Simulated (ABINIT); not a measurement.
# SiC (Moissanite 3C) (F-43m) in ABINIT: settings compared

Aim: see how the results for SiC (Moissanite 3C) move with the level of theory and the settings. Levels: PBE, LDA, PBEsol. Tasks: single point, relaxation of cell and atoms.

Program: ABINIT 10.8.3 (patched build). These are calculated values, not measurements. Logs are shortened: lines on timing, memory, paths and dates and some standing lists are left out, and cuts for length are marked. The log counts tension as positive stress, the text compression.

**What was measured.**

From “Insight into the structural, elastic and electronic properties of a new orthorhombic 6O-SiC polytype”, 2020, pmc:7200658, for a bulk crystal of SiC: band gap 2.4 eV (indirect).

How close the calculation comes is told below.

**1. The crystal as given**

The structure is cubic, space group F-43m (No. 216). Conventional cell: a = 4.358 Å, b = 4.358 Å, c = 4.358 Å, α = 90.00°, β = 90.00°, γ = 90.00°. Around Si (site symmetry -43m) lie 4 C at 1.89 Å. Around C (site symmetry -43m) lie 4 Si at 1.89 Å.

**2. Single point, PBE**

run.abi

```
# Pseudopotentials
pp_dirpath "./"
pseudos "Si.upf, C.upf"

# Structure
acell 5.8233258895 5.8233258895 5.8233258895
rprim
     0.0000000000     0.7071067812     0.7071067812
     0.7071067812     0.0000000000     0.7071067812
     0.7071067812     0.7071067812     0.0000000000
ntypat 2
znucl 14 6
natom 2
typat 1 2
xred
     0.0000000000     0.0000000000     0.0000000000
     0.7500000000     0.7500000000     0.7500000000

# Plane-wave basis
ecut 37.0

# k points
kptopt 1
ngkpt 8 8 8
nshiftk 1
shiftk 0.0 0.0 0.0

# Exchange and correlation
ixc 11

# Bands and occupations
nband 8
occopt 3
tsmear 0.00183747

# SCF cycle
nstep 100
tolvrs 1.0e-10

# Output
iomode 3
prtwf 0
prtden 0
prteig 0
prtebands 0
enunit 2
```

Potentials or basis: PseudoDojo NC SR PBE v0.4.1 standard.

Run with:

```
$ abinit run.abi > log 2>&1
```

run.abo:

```text
.Version 10.8.3 of ABINIT
 Symmetries : space group F-4 3 m (#216); Bravais cF (face-center cubic)
================================================================================
 Values of the parameters that define the memory need of the present run
     intxc =       0    ionmov =       0      iscf =       7    lmnmax =       6
     lnmax =       6     mgfft =      32  mpssoang =       3    mqgrid =    3001
     natom =       2  nloc_mem =       1    nspden =       1   nspinor =       1
    nsppol =       1      nsym =      24    n1xccc =    2501    ntypat =       2
    occopt =       3   xclevel =       2
       mpw =        1514          nfft =       32768          nkpt =          29
================================================================================
================================================================================

--------------------------------------------------------------------------------
------------- Echo of variables that govern the present computation ------------
--------------------------------------------------------------------------------
 -outvars: echo values of preprocessed input variables --------
            acell      5.8233258895E+00  5.8233258895E+00  5.8233258895E+00 Bohr
              amu      2.80855000E+01  1.20110000E+01
             ecut      3.70000000E+01 Hartree
           enunit           2
              ixc          11
         kptrlatt        8    0    0      0    8    0      0    0    8
          kptrlen      4.65866071E+01
            natom           2
            nband           8
            ngfft          32      32      32
             nkpt          29
            nstep         100
             nsym          24
           ntypat           2
           occopt           3
           prtden           0
        prtebands           0
           prteig           0
            prtwf           0
            rprim      0.0000000000E+00  7.0710678120E-01  7.0710678120E-01
                       7.0710678120E-01  0.0000000000E+00  7.0710678120E-01
                       7.0710678120E-01  7.0710678120E-01  0.0000000000E+00
          spgroup         216
           tolvrs      1.00000000E-10
           tsmear      1.83747000E-03 Hartree
            typat      1  2
           xangst      0.0000000000E+00  0.0000000000E+00  0.0000000000E+00
                       3.2684999978E+00  3.2684999978E+00  3.2684999978E+00
            xcart      0.0000000000E+00  0.0000000000E+00  0.0000000000E+00
                       6.1765698384E+00  6.1765698384E+00  6.1765698384E+00
             xred      0.0000000000E+00  0.0000000000E+00  0.0000000000E+00
                       7.5000000000E-01  7.5000000000E-01  7.5000000000E-01
            znucl       14.00000    6.00000

================================================================================

 chkinp: Checking input parameters for consistency.

================================================================================
== DATASET  1 ==================================================================

--- !DatasetInfo
iteration_state: {dtset: 1, }
dimensions: {natom: 2, nkpt: 29, mband: 8, nsppol: 1, nspinor: 1, nspden: 1, mpw: 1514, }
cutoff_energies: {ecut:  37.0, pawecutdg:  -1.0, }
electrons: {nelect:   8.00000000E+00, charge:   0.00000000E+00, occopt:   3.00000000E+00, tsmear:   1.83747000E-03, }
meta: {optdriver: 0, ionmov: 0, optcell: 0, iscf: 7, paral_kgb: 0, }
...

 Exchange-correlation functional for the present dataset will be:
  GGA: Perdew-Burke-Ernzerhof functional - ixc=11
  J.P.Perdew, K.Burke, M.Ernzerhof, PRL 77, 3865 (1996)

 Real(R)+Recip(G) space primitive vectors, cartesian coordinates (Bohr,Bohr^-1):
 R(1)=  0.0000000  4.1177132  4.1177132  G(1)= -0.1214266  0.1214266  0.1214266
 R(2)=  4.1177132  0.0000000  4.1177132  G(2)=  0.1214266 -0.1214266  0.1214266
 R(3)=  4.1177132  4.1177132  0.0000000  G(3)=  0.1214266  0.1214266 -0.1214266
 Unit cell volume ucvol=  1.3963629E+02 bohr^3
 Angles (23,13,12)=  6.00000000E+01  6.00000000E+01  6.00000000E+01 degrees

 getcut: wavevector=  0.0000  0.0000  0.0000  ngfft=  32  32  32
         ecut(hartree)=     37.000   => boxcut(ratio)=   2.00684

--- Pseudopotential description ------------------------------------------------
- pspini: atom type   1  psp file is ./Si.upf
12 -101130 2 -1 1510                          pspcod,pspxc,lmax,lloc,mmax
     nproj     2     2     2

- pspini: atom type   2  psp file is ./C.upf
12 -101130 1 -1 1248                          pspcod,pspxc,lmax,lloc,mmax
     nproj     2     2     0

   1.09253459E+02                                ecore*ucvol(ha*bohr**3)
--------------------------------------------------------------------------------

================================================================================

--- !BeginCycle
iteration_state: {dtset: 1, }
solver: {iscf: 7, nstep: 100, nline: 4, wfoptalg: 0, }
tolerances: {tolvrs: 1.00E-10, }
...

     iter   Etot(hartree)      deltaE(h)  residm     vres2
 ETOT  1  -10.167970090029    -1.017E+01 1.190E-01 3.596E+02
 ETOT  2  -10.230459898283    -6.249E-02 1.381E-02 1.534E+02
 ETOT  3  -10.269757781912    -3.930E-02 3.325E-03 1.447E-01
 ETOT  4  -10.269787647738    -2.987E-05 1.626E-03 4.211E-03
 ETOT  5  -10.269787940733    -2.930E-07 3.451E-04 1.846E-04
 ETOT  6  -10.269787958165    -1.743E-08 2.588E-04 7.794E-07
 ETOT  7  -10.269787958238    -7.277E-11 1.164E-04 6.586E-09
 ETOT  8  -10.269787958239    -4.245E-13 9.074E-05 1.514E-10
 ETOT  9  -10.269787958238     6.395E-14 3.985E-05 1.067E-12

 At SCF step    9       vres2   =  1.07E-12 < tolvrs=  1.00E-10 =>converged.

 Cartesian components of stress tensor (hartree/bohr^3)
  sigma(1 1)= -1.01659582E-04  sigma(3 2)=  0.00000000E+00
  sigma(2 2)= -1.01659582E-04  sigma(3 1)=  0.00000000E+00
  sigma(3 3)= -1.01659582E-04  sigma(2 1)=  0.00000000E+00

--- !ResultsGS
iteration_state: {dtset: 1, }
comment   : Summary of ground state results
lattice_vectors:
- [  0.0000000,   4.1177132,   4.1177132, ]
- [  4.1177132,   0.0000000,   4.1177132, ]
- [  4.1177132,   4.1177132,   0.0000000, ]
lattice_lengths: [   5.82333,    5.82333,    5.82333, ]
lattice_angles: [ 60.000,  60.000,  60.000, ] # degrees, (23, 13, 12)
lattice_volume:   1.3963629E+02
convergence: {deltae:  6.395E-14, res2:  1.067E-12, residm:  3.985E-05, diffor: null, }
etotal    :  -1.02697880E+01
entropy   :   0.00000000E+00
fermie    :   2.76414306E-01
cartesian_stress_tensor: # hartree/bohr^3
- [ -1.01659582E-04,   0.00000000E+00,   0.00000000E+00, ]
- [  0.00000000E+00,  -1.01659582E-04,   0.00000000E+00, ]
- [  0.00000000E+00,   0.00000000E+00,  -1.01659582E-04, ]
pressure_GPa:   2.9909E+00
xred      :
- [  0.0000E+00,   0.0000E+00,   0.0000E+00, Si]
- [  7.5000E-01,   7.5000E-01,   7.5000E-01,  C]
cartesian_forces: # hartree/bohr
- [ -5.74732281E-31,  -5.74732281E-31,   1.72419684E-30, ]
- [  5.74732281E-31,   5.74732281E-31,  -1.72419684E-30, ]
force_length_stats: {min:   1.90617133E-30, max:   1.90617133E-30, mean:   1.90617133E-30, }
...

 Integrated electronic density in atomic spheres:
 ------------------------------------------------
 Atom  Sphere_radius  Integrated_density
    1        2.00000          1.92719289
    2        2.00000          4.23371389
================================================================================

 ----iterations are completed or convergence reached----

 Mean square residual over all n,k,spin=   27.829E-08; max=  39.851E-06
 reduced coordinates (array xred) for    2 atoms
       0.000000000000      0.000000000000      0.000000000000
       0.750000000000      0.750000000000      0.750000000000
 rms dE/dt=  5.9963E-30; max dE/dt=  8.4145E-30; dE/dt below (all hartree)
    1      -0.000000000000     -0.000000000000      0.000000000000
    2       0.000000000000      0.000000000000     -0.000000000000

 cartesian coordinates (angstrom) at end:
    1      0.00000000000000     0.00000000000000     0.00000000000000
    2      3.26849999781708     3.26849999781708     3.26849999781708

 cartesian forces (hartree/bohr) at end:
    1     -0.00000000000000    -0.00000000000000     0.00000000000000
    2      0.00000000000000     0.00000000000000    -0.00000000000000
 frms,max,avg= 1.1005285E-30 1.7241968E-30   0.000E+00  0.000E+00  0.000E+00 h/b

 cartesian forces (eV/Angstrom) at end:
    1     -0.00000000000000    -0.00000000000000     0.00000000000000
    2      0.00000000000000     0.00000000000000    -0.00000000000000
 frms,max,avg= 5.6591452E-29 8.8661767E-29   0.000E+00  0.000E+00  0.000E+00 e/A
 length scales=  5.823325889500  5.823325889500  5.823325889500 bohr
              =  3.081571350294  3.081571350294  3.081571350294 angstroms
 Fermi (or HOMO) energy (hartree) =   0.27641   Average Vxc (hartree)=  -0.41495
 Eigenvalues (hartree) for nkpt=  29  k points:
 kpt#   1, nband=  8, wtk=  0.00195, kpt=  0.0000  0.0000  0.0000 (reduced coord)
  -0.31511    0.25118    0.25118    0.25118    0.47989    0.51987    0.51987    0.51987
      occupation numbers for kpt#   1
   2.00000    2.00000    2.00000    2.00000    0.00000    0.00000    0.00000    0.00000
 prteigrs : prtvol=0 or 1, do not print more k-points.

 Fermi (or HOMO) energy (eV) =   7.52162   Average Vxc (eV)= -11.29143
 Eigenvalues (   eV  ) for nkpt=  29  k points:
 kpt#   1, nband=  8, wtk=  0.00195, kpt=  0.0000  0.0000  0.0000 (reduced coord)
  -8.57457    6.83505    6.83505    6.83505   13.05840   14.14631   14.14631   14.14631
 prteigrs : prtvol=0 or 1, do not print more k-points.

--- !EnergyTerms
iteration_state     : {dtset: 1, }
comment             : Components of total free energy in Hartree
kinetic             :  5.89032784971478E+00
hartree             :  1.16700128325588E+00
xc                  : -3.77898542994062E+00
Ewald energy        : -1.04656108845035E+01
psp_core            :  7.82414534075553E-01
local_psp           : -4.12559213303557E+00
non_local_psp       :  2.60656823083351E-01
internal            : -1.02697879573502E+01
'-kT*entropy'       : -8.88310396901155E-10
total_energy        : -1.02697879582385E+01
total_energy_eV     : -2.79455166795952E+02
band_energy         :  2.75565558913947E-01
...

 Cartesian components of stress tensor (hartree/bohr^3)
  sigma(1 1)= -1.01659582E-04  sigma(3 2)=  0.00000000E+00
  sigma(2 2)= -1.01659582E-04  sigma(3 1)=  0.00000000E+00
  sigma(3 3)= -1.01659582E-04  sigma(2 1)=  0.00000000E+00

-Cartesian components of stress tensor (GPa)         [Pressure=  2.9909E+00 GPa]
- sigma(1 1)= -2.99092817E+00  sigma(3 2)=  0.00000000E+00
- sigma(2 2)= -2.99092817E+00  sigma(3 1)=  0.00000000E+00
- sigma(3 3)= -2.99092817E+00  sigma(2 1)=  0.00000000E+00

== END DATASET(S) ==============================================================
================================================================================

 -outvars: echo values of variables after computation  --------
            acell      5.8233258895E+00  5.8233258895E+00  5.8233258895E+00 Bohr
           etotal     -1.0269787958E+01
            fcart     -5.7473228124E-31 -5.7473228124E-31  1.7241968437E-30
                       5.7473228124E-31  5.7473228124E-31 -1.7241968437E-30
            rprim      0.0000000000E+00  7.0710678120E-01  7.0710678120E-01
                       7.0710678120E-01  0.0000000000E+00  7.0710678120E-01
                       7.0710678120E-01  7.0710678120E-01  0.0000000000E+00
           strten     -1.0165958217E-04 -1.0165958217E-04 -1.0165958217E-04
                       0.0000000000E+00  0.0000000000E+00  0.0000000000E+00
           xangst      0.0000000000E+00  0.0000000000E+00  0.0000000000E+00
                       3.2684999978E+00  3.2684999978E+00  3.2684999978E+00
             xred      0.0000000000E+00  0.0000000000E+00  0.0000000000E+00
                       7.5000000000E-01  7.5000000000E-01  7.5000000000E-01
 Calculation completed.
```

Wall time 12 s (1 thread of Intel Xeon Platinum 8259CL at 2.50GHz (Skylake/Cascade Lake), shared host); peak memory 0.06 GiB.

What came out:

```
Free energy                                           : -279.4552 eV
Pressure                                              : 3.0 GPa
Band gap on the k mesh                                : 1.36 eV, indirect (least direct gap 4.55 eV)
Valence electrons inside the program's atomic spheres : Si 1.93; C 4.23
```

Levels at points of the mesh, in eV from the valence-band top:
```csv
k point,band 2,band 3,band 4,band 5,band 6,band 7
"(0.00, 0.00, 0.00)",0.00,0.00,0.00,6.22,7.31,7.31
"(0.50, 0.00, 0.00)",-8.54,-1.05,-1.05,5.43,7.23,7.23
"(0.50, 0.50, 0.00)",-7.80,-3.19,-3.19,1.36,4.33,14.00
```

[end of part 1 of 2]
